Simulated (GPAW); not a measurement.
Ti3Nb:

```
Nb Ti
1.0
     4.13343    0.00000    0.00000
     0.00000    4.13343    0.00000
     0.00000    0.00000    4.13343
Nb Ti
1 3
Direct
  0.00000 0.00000 0.00000
  0.50000 0.50000 0.00000
  0.50000 0.00000 0.50000
  0.00000 0.50000 0.50000
```

The cell comes from a database or a generator and needn't be the stable form of this composition.

| Quantity | Value |
| --- | --- |
| Program | GPAW 26.7.0 |
| Task | relaxation of cell and atoms |
| Functional | PBEsol |
| Dispersion | D3(BJ)+ATM |
| Potentials or basis | PAW data sets generated in the run's folder for this functional |
| Cutoff | 600 eV |
| Basis | pw |
| k mesh | 7 × 7 × 7 |
| Occupations | fermi-dirac, width 0.05 eV |
| Spin | no spin polarisation |

At the start: pressure -10.0 GPa; volume 17.66 Å³/atom.

Q: How do energy, volume and symmetry change on relaxing?

A: Over 4 steps the energy falls by 41.8 meV/atom and the volume is 16.26 Å³/atom (-7.9 %); space group Pm-3m (No. 221, to 0.05 Å).

The path:
| step | energy change (eV) | largest force (eV/Å) | pressure (GPa) | volume (Å³) |
| --- | --- | --- | --- | --- |
| 1 | 0.0000 | 0.0000 | -10.03 | 70.62 |
| 2 | -0.0458 | 0.0000 | -8.78 | 69.79 |
| 3 | -0.1654 | 0.0000 | 0.70 | 64.68 |
| 4 | -0.1672 | 0.0000 | -0.04 | 65.02 |

Final structure:
```
Nb Ti
1.0
     4.02118    0.00000    0.00000
     0.00000    4.02118    0.00000
     0.00000    0.00000    4.02118
Nb Ti
1 3
Direct
  0.00000 0.00000 0.00000
  0.50000 0.50000 0.00000
  0.50000 0.00000 0.50000
  0.00000 0.50000 0.50000
```

Caveat: the real-space grid changes only in steps as the cell moves; pairwise dispersion overbinds metals, which lowers pressure and volume.

Cost: the GPAW run behind this (4 atoms in its input) needed 2.7 min of wall time on one thread of Arm Neoverse V1. The host was shared with other jobs.
